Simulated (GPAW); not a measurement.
Runs of GPAW 26.7.0 on SnS2 (Berndtite-2T). It takes space group P-3m1 (No. 164, trigonal). The conventional cell has a = 3.639 Å, b = 3.639 Å, c = 5.868 Å, α = 90.00°, β = 90.00°, γ = 120.00°. Sn (site symmetry -3m) is surrounded by 6 S at 2.56 Å. S (site symmetry 3m) is surrounded by 3 Sn at 2.56 Å. 

| task | level | potentials or basis | spin | k mesh | cutoff (eV) | maxiter | convergence | band path | band points | older calculator (legacy_gpaw) | gap on the mesh (eV) | pressure (GPa) | largest force (eV/Å) |
| --- | --- | --- | --- | --- | --- | --- | --- | --- | --- | --- | --- | --- | --- |
| single point | LDA | the program's PAW data sets (release 1.2.1) made for this functional, pw | off | 7 × 7 × 4 | 450 | 120 | default | - | - | - | (c) | -1.8 | 0.03 |
| band structure | PBEsol | PAW data sets generated in the run's folder for this functional, pw | off | 8 × 8 × 5 | 600 | 150 | - | GMKGALHA,LM,KH | 60 | - | 1.38 | 0.9 | 0.07 |
| band structure | rSCAN | GPAW PAW data sets (gpaw-data 1.2.1), pw | SOC, no magnetisation | 6 × 6 × 3 | 600 | 150 | - | GMKGALHA,LM,KH | 60 | - | (a) | 1.6 | (b) |
| band structure | PBEsol | PAW data sets generated in the run's folder for this functional, pw | SOC, no magnetisation | 8 × 8 × 5 | 600 | 150 | - | GMKGALHA,LM,KH | 60 | - | 1.37 | 0.9 | 0.07 |

Alike in all rows: cell as given; smearing fermi-dirac 0.05 eV.

**Question.** Estimate the missing entries.

**Answer.** (a) 1.74; (b) 0.09; (c) 1.28.

Caveats: spin-orbit coupling is left out, which moves the levels of the heavy elements (some runs); this functional lacks dispersion, which binds the layers, so the pressure and a relaxed spacing across them are unreliable (some runs); spin-orbit coupling was added after a scalar SCF, so levels and gaps hold it while energy, forces, pressure and moments don't (some runs); this program's spin-orbit splittings come out too wide for heavy elements (some runs); the cutoff is short for stress and forces, so pressures can be off by a GPa or more (some runs); an odd mesh through Γ misses points on the zone boundary, where band edges often lie (some runs); the PAW data sets were made with another functional, which shifts forces and pressure a little (some runs).

A k mesh can miss the band edges, and rows without SOC leave out spin-orbit coupling on Sn.

Runs at the PBE level aren't shown here.

Wall times with 3 atoms in the input: LDA single point, 8.8 s; PBEsol band structure (2 runs), 59 to 69 s each; rSCAN band structure, 2.4 min. They ran on one thread of Intel Xeon 6975P-C (Granite Rapids). Each time covers all that its run computed. The hosts were shared with other jobs, which can slow a run.
